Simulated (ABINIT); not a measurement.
# CaF2 (Fluorite) (Fm-3m) in ABINIT: reference runs

Aim: a first look at CaF2 (Fluorite) with PBE, on the cell as given and on a disturbed one.

Everything below comes from runs of ABINIT 10.8.3 (patched build). Logs are shortened: lines on timing, memory, paths and dates and some standing lists are left out, and cuts for length are marked. The log counts tension as positive stress, the text compression.

## Step 1: The crystal as given

The structure is cubic, space group Fm-3m (No. 225). Conventional cell: a = 5.462 Å, b = 5.462 Å, c = 5.462 Å, α = 90.00°, β = 90.00°, γ = 90.00°. Around Ca (site symmetry m-3m) lie 8 F at 2.37 Å. Around F (site symmetry -43m) lie 4 Ca at 2.37 Å.

## Step 2: Single point, PBE

Input file run.abi:

```
# Pseudopotentials
pp_dirpath "./"
pseudos "Ca.GGA_PBE-JTH.xml, F.GGA_PBE-JTH.xml"

# Structure
structure "poscar:POSCAR"
natom 3

# Plane-wave basis
ecut 23.0
pawecutdg 45.0

# k points
kptopt 1
ngkpt 8 8 8
nshiftk 1
shiftk 0.0 0.0 0.0

# Exchange and correlation
ixc 11

# Bands and occupations
nband 16
occopt 3
tsmear 0.00183747

# SCF cycle
nstep 100
tolvrs 1.0e-9

# Output
iomode 3
prtwf 0
prtden 0
prteig 0
prtebands 0
enunit 1
```

Input file POSCAR:

```
CaF2
1.0
    0.0000000000      2.7310000000      2.7310000000
    2.7310000000      0.0000000000      2.7310000000
    2.7310000000      2.7310000000      0.0000000000
Ca F
1 2
Direct
    0.0000000000      0.0000000000      0.0000000000  Ca
    0.7500000000      0.7500000000      0.7500000000  F
    0.2500000000      0.2500000000      0.2500000000  F
```

Potentials or basis: JTH PAW PBE v2.0.

Started as:

```
$ abinit run.abi > log 2>&1
```

run.abo:

```text
.Version 10.8.3 of ABINIT
 Symmetries : space group Fm -3 m (#225); Bravais cF (face-center cubic)
================================================================================
 Values of the parameters that define the memory need of the present run
     intxc =       0    ionmov =       0      iscf =      17    lmnmax =      18
     lnmax =       6     mgfft =      32  mpssoang =       3    mqgrid =    3001
     natom =       3  nloc_mem =       2    nspden =       1   nspinor =       1
    nsppol =       1      nsym =      48    n1xccc =       1    ntypat =       2
    occopt =       3   xclevel =       2
       mpw =        1472          nfft =       32768          nkpt =          29
 PAW method is used; the additional fine FFT grid is defined by:
   mgfftf=        48    nfftf =    110592
================================================================================
================================================================================

--------------------------------------------------------------------------------
------------- Echo of variables that govern the present computation ------------
--------------------------------------------------------------------------------
 -outvars: echo values of preprocessed input variables --------
            acell      1.0000000000E+00  1.0000000000E+00  1.0000000000E+00 Bohr
              amu      4.00780000E+01  1.89984032E+01
             ecut      2.30000000E+01 Hartree
           enunit           1
              ixc          11
         kptrlatt        8    0    0      0    8    0      0    0    8
          kptrlen      5.83882626E+01
            natom           3
            nband          16
            ngfft          32      32      32
          ngfftdg          48      48      48
             nkpt          29
            nstep         100
             nsym          48
           ntypat           2
           occopt           3
        pawecutdg      4.50000000E+01 Hartree
         pawxcdev           0
           prtden           0
        prtebands           0
           prteig           0
            prtwf           0
            rprim      0.0000000000E+00  5.1608420499E+00  5.1608420499E+00
                       5.1608420499E+00  0.0000000000E+00  5.1608420499E+00
                       5.1608420499E+00  5.1608420499E+00  0.0000000000E+00
          spgroup         225
           tolvrs      1.00000000E-09
           tsmear      1.83747000E-03 Hartree
            typat      1  2  2
           useylm           1
           xangst      0.0000000000E+00  0.0000000000E+00  0.0000000000E+00
                       4.0965000000E+00  4.0965000000E+00  4.0965000000E+00
                       1.3655000000E+00  1.3655000000E+00  1.3655000000E+00
            xcart      0.0000000000E+00  0.0000000000E+00  0.0000000000E+00
                       7.7412630748E+00  7.7412630748E+00  7.7412630748E+00
                       2.5804210249E+00  2.5804210249E+00  2.5804210249E+00
             xred      0.0000000000E+00  0.0000000000E+00  0.0000000000E+00
                       7.5000000000E-01  7.5000000000E-01  7.5000000000E-01
                       2.5000000000E-01  2.5000000000E-01  2.5000000000E-01
            znucl       20.00000    9.00000

================================================================================

 chkinp: Checking input parameters for consistency.

================================================================================
== DATASET  1 ==================================================================

--- !DatasetInfo
iteration_state: {dtset: 1, }
dimensions: {natom: 3, nkpt: 29, mband: 16, nsppol: 1, nspinor: 1, nspden: 1, mpw: 1472, }
cutoff_energies: {ecut:  23.0, pawecutdg:  45.0, }
electrons: {nelect:   2.40000000E+01, charge:   0.00000000E+00, occopt:   3.00000000E+00, tsmear:   1.83747000E-03, }
meta: {optdriver: 0, ionmov: 0, optcell: 0, iscf: 17, paral_kgb: 0, }
...

 Exchange-correlation functional for the present dataset will be:
  GGA: Perdew-Burke-Ernzerhof functional - ixc=11
  J.P.Perdew, K.Burke, M.Ernzerhof, PRL 77, 3865 (1996)

 Real(R)+Recip(G) space primitive vectors, cartesian coordinates (Bohr,Bohr^-1):
 R(1)=  0.0000000  5.1608420  5.1608420  G(1)= -0.0968834  0.0968834  0.0968834
 R(2)=  5.1608420  0.0000000  5.1608420  G(2)=  0.0968834 -0.0968834  0.0968834
 R(3)=  5.1608420  5.1608420  0.0000000  G(3)=  0.0968834  0.0968834 -0.0968834
 Unit cell volume ucvol=  2.7491073E+02 bohr^3
 Angles (23,13,12)=  6.00000000E+01  6.00000000E+01  6.00000000E+01 degrees

 Coarse grid specifications (used for wave-functions):

 getcut: wavevector=  0.0000  0.0000  0.0000  ngfft=  32  32  32
         ecut(hartree)=     23.000   => boxcut(ratio)=   2.03089

 Fine grid specifications (used for densities):

 getcut: wavevector=  0.0000  0.0000  0.0000  ngfft=  48  48  48
         ecut(hartree)=     45.000   => boxcut(ratio)=   2.17788
[... 54 lines left out ...]
- [  5.1608420,   0.0000000,   5.1608420, ]
- [  5.1608420,   5.1608420,   0.0000000, ]
lattice_lengths: [   7.29853,    7.29853,    7.29853, ]
lattice_angles: [ 60.000,  60.000,  60.000, ] # degrees, (23, 13, 12)
lattice_volume:   2.7491073E+02
convergence: {deltae: -1.637E-11, res2:  8.466E-11, residm:  5.220E-04, diffor: null, }
etotal    :  -8.60911468E+01
entropy   :   0.00000000E+00
fermie    :   1.44092694E-01
cartesian_stress_tensor: # hartree/bohr^3
- [ -6.67240068E-05,   0.00000000E+00,   0.00000000E+00, ]
- [  0.00000000E+00,  -6.67240068E-05,   0.00000000E+00, ]
- [  0.00000000E+00,   0.00000000E+00,  -6.67240068E-05, ]
pressure_GPa:   1.9631E+00
xred      :
- [  0.0000E+00,   0.0000E+00,   0.0000E+00, Ca]
- [  7.5000E-01,   7.5000E-01,   7.5000E-01,  F]
- [  2.5000E-01,   2.5000E-01,   2.5000E-01,  F]
cartesian_forces: # hartree/bohr
- [ -2.37774563E-31,   1.01903384E-31,  -3.39677947E-32, ]
- [  1.69838974E-31,  -3.05710153E-31,   3.73645742E-31, ]
- [  6.79355895E-32,   2.03806768E-31,  -3.39677947E-31, ]
force_length_stats: {min:   2.60911582E-31, max:   5.11776431E-31, mean:   3.91533460E-31, }
...

 Integrated electronic density in atomic spheres:
 ------------------------------------------------
 Atom  Sphere_radius  Integrated_density
    1        1.91415          7.40955056
    2        1.40289          5.71347616
    3        1.40289          5.71347616

================================================================================

 ----iterations are completed or convergence reached----

 Mean square residual over all n,k,spin=   32.572E-07; max=  52.201E-05
 reduced coordinates (array xred) for    3 atoms
       0.000000000000      0.000000000000      0.000000000000
       0.750000000000      0.750000000000      0.750000000000
       0.250000000000      0.250000000000      0.250000000000
 rms dE/dt=  1.6067E-30; max dE/dt=  1.0518E-30; dE/dt below (all hartree)
    1       0.000000000000      0.000000000000      0.000000000000
    2       0.000000000000     -0.000000000000      0.000000000000
    3       0.000000000000      0.000000000000     -0.000000000000

 cartesian coordinates (angstrom) at end:
    1      0.00000000000000     0.00000000000000     0.00000000000000
    2      4.09650000000000     4.09650000000000     4.09650000000000
    3      1.36550000000000     1.36550000000000     1.36550000000000

 cartesian forces (hartree/bohr) at end:
    1     -0.00000000000000     0.00000000000000    -0.00000000000000
    2      0.00000000000000    -0.00000000000000     0.00000000000000
    3      0.00000000000000     0.00000000000000    -0.00000000000000
 frms,max,avg= 2.3369579E-31 3.7364574E-31   0.000E+00  0.000E+00  0.000E+00 h/b

 cartesian forces (eV/Angstrom) at end:
    1     -0.00000000000000     0.00000000000000    -0.00000000000000
    2      0.00000000000000    -0.00000000000000     0.00000000000000
    3      0.00000000000000     0.00000000000000    -0.00000000000000
 frms,max,avg= 1.2017121E-29 1.9213637E-29   0.000E+00  0.000E+00  0.000E+00 e/A
 length scales=  1.000000000000  1.000000000000  1.000000000000 bohr
              =  0.529177210544  0.529177210544  0.529177210544 angstroms
 Fermi (or HOMO) energy (eV) =   3.92096   Average Vxc (eV)=  -9.52354
 Eigenvalues (   eV  ) for nkpt=  29  k points:
 kpt#   1, nband= 16, wtk=  0.00195, kpt=  0.0000  0.0000  0.0000 (reduced coord)
 -35.42186  -19.31983  -18.55157  -16.35584  -16.35584  -16.35584   -1.48530   -1.48530
  -1.48530    0.36265    0.36265    0.36265    7.90670    9.78835    9.78835   11.84619
 prteigrs : prtvol=0 or 1, do not print more k-points.

--- !EnergyTerms
iteration_state     : {dtset: 1, }
comment             : Components of total free energy in Hartree
kinetic             :  2.96880852598075E+01
hartree             :  2.31042179535195E+01
xc                  : -1.14540154517451E+01
Ewald energy        : -6.00259886384456E+01
psp_core            :  2.41431477748826E+00
local_psp           : -7.40110344339537E+01
PAW spherical_terms :  4.19327317367906E+00
internal            : -8.60911473596501E+01
'-kT*entropy'       :  1.87991019907061E-15
total_energy        : -8.60911473596501E+01
total_energy_eV     : -2.34265946316311E+03
...

--- !EnergyTermsDC
iteration_state     : {dtset: 1, }
comment             : '"Double-counting" decomposition of free energy'
band_energy         : -9.24462337223584E+00
Ewald energy        : -6.00259886384456E+01
psp_core            :  2.41431477748826E+00
xc_dc               : -1.96915300679072E+01
PAW spherical_terms :  4.56680498309854E-01
internal            : -8.60911468027904E+01
'-kT*entropy'       :  1.87991019907061E-15
total_energy_dc     : -8.60911468027904E+01
total_energy_dc_eV  : -2.34265944801018E+03
...

--- !EnergyTermsWithPAWCore
iteration_state     : {dtset: 1, }
comment             : 'Components of total free energy, including PAW core contributions'
Total energy        : -8.80446747507853E+02
Total energy DC     : -8.80446746950993E+02
Total energy (eV)   : -2.39581765154539E+04
Total energy DC (eV): -2.39581765003010E+04
...

 Cartesian components of stress tensor (hartree/bohr^3)
  sigma(1 1)= -6.67240068E-05  sigma(3 2)=  0.00000000E+00
  sigma(2 2)= -6.67240068E-05  sigma(3 1)=  0.00000000E+00
  sigma(3 3)= -6.67240068E-05  sigma(2 1)=  0.00000000E+00

-Cartesian components of stress tensor (GPa)         [Pressure=  1.9631E+00 GPa]
- sigma(1 1)= -1.96308806E+00  sigma(3 2)=  0.00000000E+00
- sigma(2 2)= -1.96308806E+00  sigma(3 1)=  0.00000000E+00
- sigma(3 3)= -1.96308806E+00  sigma(2 1)=  0.00000000E+00

== END DATASET(S) ==============================================================
================================================================================

 -outvars: echo values of variables after computation  --------
            acell      1.0000000000E+00  1.0000000000E+00  1.0000000000E+00 Bohr
           etotal     -8.6091146803E+01
            fcart     -2.3777456311E-31  1.0190338419E-31 -3.3967794730E-32
                       1.6983897365E-31 -3.0571015257E-31  3.7364574203E-31
                       6.7935589460E-32  2.0380676838E-31 -3.3967794730E-31
            rprim      0.0000000000E+00  5.1608420499E+00  5.1608420499E+00
                       5.1608420499E+00  0.0000000000E+00  5.1608420499E+00
                       5.1608420499E+00  5.1608420499E+00  0.0000000000E+00
           strten     -6.6724006849E-05 -6.6724006849E-05 -6.6724006849E-05
                       0.0000000000E+00  0.0000000000E+00  0.0000000000E+00
           xangst      0.0000000000E+00  0.0000000000E+00  0.0000000000E+00
                       4.0965000000E+00  4.0965000000E+00  4.0965000000E+00
                       1.3655000000E+00  1.3655000000E+00  1.3655000000E+00
             xred      0.0000000000E+00  0.0000000000E+00  0.0000000000E+00
                       7.5000000000E-01  7.5000000000E-01  7.5000000000E-01
                       2.5000000000E-01  2.5000000000E-01  2.5000000000E-01
 Calculation completed.
```

It took 23 s on 1 thread of Arm Neoverse V1, shared host; peak memory 0.12 GiB.

What came out:

```yaml
Free_energy: -2342.6594 eV
Pressure: 2.0 GPa
Band_gap_on_the_k_mesh: 7.29 eV, indirect (least direct gap 7.54 eV)
Valence_electrons_inside_the_program's_atomic_spheres: Ca 7.41; F 5.71
```

## Step 3: Single point, PBE (atoms moved at random, drawn with an rms of 0.05 Å)

run.abi: that of step 2 with these lines changed.

```diff
@@ -5,4 +5,18 @@
 # Structure
-structure "poscar:POSCAR"
+acell 3.8622172388 3.8622172388 3.8622172388 Angstrom
+rprim
+     0.0000000000     0.7071067812     0.7071067812
+     0.7071067812     0.0000000000     0.7071067812
+     0.7071067812     0.7071067812     0.0000000000
+ntypat 2
+znucl 20 9
 natom 3
+typat 1 2 2
+xcart
+    -0.0928641918     0.0400016867     0.0566402415
+     7.8052265459     7.7467490446     7.7274268520
+     2.4854202428     2.5510713145     2.5402541895
+chkprim 0
+chksymtnons 0
+tolsym 1.0e-6
 
@@ -24,3 +38,3 @@
 occopt 3
-tsmear 0.00183747
+tsmear 0.05 eV
 
@@ -36,2 +50,2 @@
 prtebands 0
-enunit 1
+enunit 2
```

Potentials or basis: JTH PAW PBE v2.0.

Started as:

```
$ abinit run.abi > log 2>&1
```

It took 3.2 min on 1 thread of Arm Neoverse V1, shared host; peak memory 0.29 GiB.

The run converged. Its results:

- Free energy: -2342.6360 eV
- Pressure: 2.3 GPa
- Largest force: 0.398 eV/Å
- Band gap on the k mesh: 7.26 eV, indirect (least direct gap 7.52 eV)
- Valence electrons inside the program's atomic spheres: Ca 7.41; F 5.69

Forces in eV/Å, atoms in the order of the input:
```
Ca   0.166 -0.154 -0.213
F   -0.392  0.024  0.064
F    0.227  0.130  0.149
```

Stress tensor (GPa, compression positive):
```
2.41 0.05 0.04
0.05 2.25 0.93
0.04 0.93 2.22
```

Levels at points of the mesh, in eV from the valence-band top:
```
           k point  band 9  band 10  band 11  band 12  band 13  band 14  band 15  band 16
(0.00, 0.00, 0.00)   -2.07    -0.29    -0.26    -0.26     7.26     9.17     9.17    11.11
(0.50, 0.00, 0.00)   -1.28    -1.24    -0.93    -0.80     9.30     9.46     9.63    10.84
(0.00, 0.50, 0.00)   -1.27    -1.25    -0.87    -0.73     9.32     9.45     9.79    10.74
(0.50, 0.50, 0.00)   -1.65    -0.39    -0.36    -0.01     8.13     9.52    10.07    10.84
(0.00, 0.00, 0.50)   -1.28    -1.24    -0.86    -0.73     9.32     9.44     9.78    10.76
(0.50, 0.00, 0.50)   -1.65    -0.39    -0.37    -0.01     8.13     9.51    10.07    10.86
(0.00, 0.50, 0.50)   -1.64    -0.44    -0.32     0.00     8.10     9.53    10.07    10.74
(0.50, 0.50, 0.50)   -1.32    -1.20    -0.96    -0.87     9.32     9.43     9.64    10.75
```

A k mesh can miss the band edges.
